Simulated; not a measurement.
YSi₂Pd₂ under pressure

Level of theory: DFT PBEsol, scalar-relativistic, plane waves, PAW. Run with 420 eV cutoff, 12×12×12 k-mesh, Gaussian smearing of 0.10 eV, no spin polarisation.

Reference structure (relaxed):

```
Y Si Pd
1.0
    -2.04907    2.04907    4.95049
     2.04907   -2.04907    4.95049
     2.04907    2.04907   -4.95049
Y Si Pd
1 2 2
Direct
  0.00000 0.00000 0.00000
  0.38299 0.38299 0.00000
  0.61701 0.61701 0.00000
  0.75000 0.25000 0.50000
  0.25000 0.75000 0.50000
```

Cell and atoms are relaxed at each pressure within the symmetry of the start, at zero temperature, so transitions that lower the symmetry aren't seen. The k-mesh given is that at zero pressure and may differ at others. a, b and c are the lengths of the cell vectors above.

Pressures computed: -2, 2, 5, 10, 20, 40 GPa.

Question: At which pressure does the cell have a = 5.609, b = 5.609 and c = 5.609 Å?

Answer: About 20 GPa, where V/V0 = 0.896.

Cost: 7 of the runs behind this (inputs of 5 atoms) took 2 to 3.9 min of wall time each (median 3.7 min), on one thread of Arm Neoverse N1 or Arm Neoverse V2. Among them: PBEsol cell relaxation, 2 min. The hosts were shared with other jobs. The program was a development build.
